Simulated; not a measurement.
The calculation used DFT r2SCAN, scalar-relativistic, plane waves, PAW. All cells share a 500 eV cutoff and Γ-centred k meshes spaced at most 0.3 Å⁻¹ (0.19 for metals, 2π included).

Temperature and zero-point effects are left out. The comparison covers the computed candidates alone. For metals, differences of a few meV/atom aren't resolved. No run is spin-polarised.

18 distinct structures were compared, and only named types are asked about.

**Question.** Which is lower for Mo, the dhcp or the beta-tungsten (A15) structure, and by how much?

**Answer.** The beta-tungsten (A15) structure, by 372 meV/atom. It takes 15.9 Å³/atom against 15.9.

**Question.** Which is lower for Mo, the fcc or the bcc structure, and by how much?

**Answer.** The bcc structure, by 483 meV/atom. It takes 15.6 Å³/atom against 15.8.

**Question.** Which is lower for Mo, the beta-tin or the beta-tungsten (A15) structure, and by how much?

**Answer.** The beta-tungsten (A15) structure, by 778 meV/atom. It takes 15.9 Å³/atom against 16.7.

Timing: 25 of the runs behind this (r2SCAN cell relaxation) needed 5.8 s to 6.1 min of wall time each (median 74 s), on 1 to 8 threads of various AMD EPYC and Intel Xeon processors (where recorded). Some hosts were shared with other jobs. The program was a development build.
